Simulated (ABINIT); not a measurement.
NaMgF3:

```
Mg Na F
1.0
     3.95084    0.00000    0.00000
     0.00000    3.95084    0.00000
     0.00000    0.00000    3.95084
Mg Na F
1 1 3
Direct
  0.50000 0.50000 0.50000
  0.00000 0.00000 0.00000
  0.00000 0.50000 0.50000
  0.50000 0.00000 0.50000
  0.50000 0.50000 0.00000
```

The cell comes from a database or a generator and needn't be the stable form of this composition.

```yaml
Program: ABINIT 10.8.3 (patched build)
Task: relaxation of cell and atoms
Functional: PBEsol
Potentials_or_basis: PseudoDojo NC SR PBEsol v0.4.1 standard
Cutoff: 1197 eV
k_mesh: 5 × 5 × 5
Occupations: fermi-dirac, width 0.05 eV
Spin: no spin polarisation
```

At the start: pressure -2.4 GPa; volume 12.33 Å³/atom.

**Question.** How do energy, volume and symmetry change on relaxing?

**Answer.** Over 4 steps the energy falls by 3.3 meV/atom and the volume is 11.91 Å³/atom (-3.4 %); space group Pm-3m (No. 221, to 0.05 Å).

The path:
| step | energy change (eV) | largest force (eV/Å) | pressure (GPa) | volume (Å³) |
| --- | --- | --- | --- | --- |
| 1 | 0.0000 | 0.0000 | -2.40 | 61.67 |
| 2 | -0.0061 | 0.0000 | -1.92 | 61.22 |
| 3 | -0.0163 | 0.0000 | 0.10 | 59.47 |
| 4 | -0.0164 | 0.0000 | 0.00 | 59.55 |

Final structure:
```
CELL_PARAMETERS angstrom
3.90507 0.00000 0.00000
0.00000 3.90507 0.00000
0.00000 0.00000 3.90507
ATOMIC_POSITIONS crystal
Mg 0.50000 0.50000 0.50000
Na 0.00000 0.00000 0.00000
F 0.00000 0.50000 0.50000
F 0.50000 0.00000 0.50000
F 0.50000 0.50000 0.00000
```

The PBEsol cell relaxation behind this (5 atoms in its input) took 4.5 min of wall time on one thread of Arm Neoverse V1. Launch command: `abinit run.abi > log 2>&1`. The host was shared with other jobs.
